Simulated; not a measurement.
CrN:

```
CELL_PARAMETERS angstrom
0.00000 2.19986 2.19986
2.19986 0.00000 2.19986
2.19986 2.19986 0.00000
ATOMIC_POSITIONS crystal
Cr 0.75000 0.75000 0.75000
N 0.00000 0.00000 0.00000
```

The cell comes from a database or a generator and needn't be the stable form of this composition.

Base run:

- Program: an electronic-structure code
- Functional: LDA
- Potentials or basis: built-in PAW
- Cutoff: 420 eV (not typed: the program's choice for these potentials)
- k mesh: 10 × 10 × 10
- Occupations: fermi-dirac, width 0.05 eV
- Spin: collinear spin, ferromagnetic start
- Starting moments: [3.0, 0.0] μB
- Hubbard terms: Cr d U = 4 eV

Its results: band gap on the k mesh none (metal or under the smearing width); pressure 10.8 GPa; net moment 2.95 μB per cell; site moments Cr +2.47; N -0.30 μB.

Question: The run is repeated on the same cell with these changes: hubbard terms from Cr d U = 4 eV to none; hubbard projectors from ortho-atomic (the default) to none. What comes out?

Answer: Band gap on the k mesh none (metal or under the smearing width); pressure -18.0 GPa; net moment 1.67 μB per cell; site moments Cr +1.41; N -0.08 μB.

Caveats: a cell with one magnetic atom can't hold antiferromagnetic order, which such compounds often take; the PAW data sets come from PBE, with cores solved anew for the run's functional, which leaves a small shift of forces and pressure; the density of states is complete only up to the lowest level of the last band computed; the magnetic or orbital state may not be the lowest (some runs).

Of two timed runs behind this (inputs of 2 atoms), the shorter took 5.5 s of wall time and the longer 6.6 s, on 2 threads of Arm Neoverse V2. Launch command: `dft run input.yaml --threads 2 --pin off --max-ram 5632MiB --backend cpu --events-out ev --progress --plain --runs-dir out`. The hosts were shared with other jobs. The program was a development build.
